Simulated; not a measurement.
Runs of the program on CdS (Hawleyite). The structure is cubic, space group F-43m (No. 216). Conventional cell: a = 5.833 Å, b = 5.833 Å, c = 5.833 Å, α = 90.00°, β = 90.00°, γ = 90.00°. Cd (site symmetry -43m) has 4 S at 2.53 Å as nearest neighbours. S (site symmetry -43m) has 4 Cd at 2.53 Å as nearest neighbours.

```csv
task,level,potentials or basis,k mesh,cutoff (eV),basis error allowed,mesh quality,gap on the mesh (eV),pressure (GPa),V0 of scaled cells (Å³/atom),B0 (GPa)
equation of state,LDA,"all-electron LAPW, scalar-relativistic",8 × 8 × 8,-,0.001 eV/atom,not flagged,-,-,23.85,(a)
single point,PBE0,all-electron PAW datasets made for the crystal,4 × 4 × 4,290,-,coarse,2.85,1.7,-,-
equation of state,r2SCAN,"all-electron LAPW, scalar-relativistic",8 × 8 × 8,-,0.001 eV/atom,not flagged,-,-,(b),60
single point,PBE,all-electron PAW datasets made for the crystal,4 × 4 × 4,260,-,coarse,(c),3.0,-,-
single point,HSE06,all-electron PAW datasets made for the crystal,4 × 4 × 4,290,-,coarse,2.18,1.9,-,-
```

Alike in all rows: no spin polarisation; cell as given; smearing fermi-dirac 0.05 eV.

**Question.** Estimate the missing entries.

**Answer.** (a) 68; (b) 25.38; (c) 1.13.

Caveats: some runs use coarse meshes.

A k mesh can miss the band edges, and the runs leave out spin-orbit coupling on Cd.

The runs don't all hold the same shells in valence.

Wall times with 2 atoms in the input: PBE single point, 3.8 s; HSE06 single point, 73 s; PBE0 single point, 78 s; LDA equation of state, 79 s; r2SCAN equation of state, 1.7 min. They ran on one thread of Arm Neoverse V1. The times give a sense of scale, and aren't a controlled comparison. The hosts were shared, so the times are rough. The program was a development build.
